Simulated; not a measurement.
A relaxed cell of ZrSi is given with its symmetry left out. It was relaxed at this level from a cell as deposited in COD.

Level of theory: DFT PBE, scalar-relativistic, plane waves, PAW. Cutoff 420 eV, Γ-centred mesh, Gaussian smearing, no spin polarisation.

```
Zr Si
1.0
     1.88564   -4.97894    0.00000
     1.88564    4.97894    0.00000
     0.00000    0.00000    3.77269
Zr Si
2 2
Direct
  0.85490 0.14510 0.25000
  0.14510 0.85490 0.75000
  0.57853 0.42147 0.25000
  0.42147 0.57853 0.75000
```

Energies over the elements count from the elements' standard structures at the same level, with no fitted energy shifts.

Question: What space group does it have?

Answer: Cmcm (No. 63), the CrB type. Conventional cell: a = 3.771 Å, b = 9.958 Å, c = 3.773 Å. Zr has 5 Si at 2.75 Å and 2 Si at 2.92 Å; Si is surrounded by 2 Si at 2.45 Å, 5 Zr at 2.75 Å and 2 Zr at 2.92 Å.

Question: What is its formation energy per atom?

Answer: −0.95 eV/atom. It lies below the elements, which doesn't yet make it stable against other compounds or structures.

Question: Is it a metal?

Answer: Yes, bands cross the Fermi level on the 14×14×12 mesh.

The last run used a 14×14×12 mesh (in the run's order of axes) for its 4-atom cell and Gaussian smearing of 0.10 eV. A structure relaxed within its symmetry needn't be a true minimum.

Wall time of the runs with 4 atoms in the input, where recorded: PBE single point (2 runs), 1.2 to 4.2 s each; PBE cell relaxation, 69 s. They ran on one thread of AMD EPYC 9R45 (Zen 5). This isn't a like-for-like benchmark. The hosts were shared, so the times are rough. The program was a development build.
